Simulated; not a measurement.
**Ta2O5: Coordination and 17O quadrupole coupling**

Cell: a computed structure from the Materials Project (it need not be an observed phase).

Space group Pmmn:1 (No. 59); a = 3.8409, b = 13.0373, c = 3.8742 Å.

```
site  Wyckoff  site symmetry       x       y       z
  Ta       4e            m..  0.0000  0.1458  0.0227
  O5       4e            m..  0.5000  0.1852  0.0021
  O9       4e            m..  0.0000  0.8511  0.5076
 O12       2a            mm2  0.5000  0.5000  0.9950
```

One atom of each set is listed.

The numbers come from a DFT calculation (r2SCAN, plane waves and PAW (field gradients read without the response of the frozen cores, which leaves them typically 4 to 6 % off), scalar-relativistic, 500 eV cutoff, Γ-centred 5×2×5 k-points, Fermi–Dirac smearing 0.02 eV).

Q(17O) = -25.58 mb.

(1) Order the O environments from the weakest to the strongest quadrupole coupling.
A. O9: 2 Ta at 1.88–2.00 Å, angle 178°
B. O5: 3 Ta at 1.99–2.21 Å
C. O12: 2 Ta at 1.90 Å, angle 176°

## Answers

(1) A (0.338 MHz, η = 0.30), C (3.16 MHz, η = 0.07), B (3.57 MHz, η = 0.49).

At O9 V_zz points along the line of its two bonds (within 7°). At O5 V_zz stands upright on the plane through its three neighbours (within 4°). Like point charges on the first shell alone (each adding as 1/d³) would give another order (O5 < O9 < O12): the covalent part of each bond and the atoms beyond the first shell count as well.

Without spin–orbit coupling the gradients at and beside Ta can be off by some per cent, at some sites by more.

The run behind this (14 atoms in its input) took 42 s of wall time on one thread of Intel Xeon Platinum 8259CL (Skylake/Cascade Lake), with a peak memory of 0.95 GiB. The command was `dft run input.yaml --threads 1 --pin off --max-ram 3072MiB --backend cpu --events-out ev --progress --plain --runs-dir out`. The host was shared with other jobs. The program was a development build.
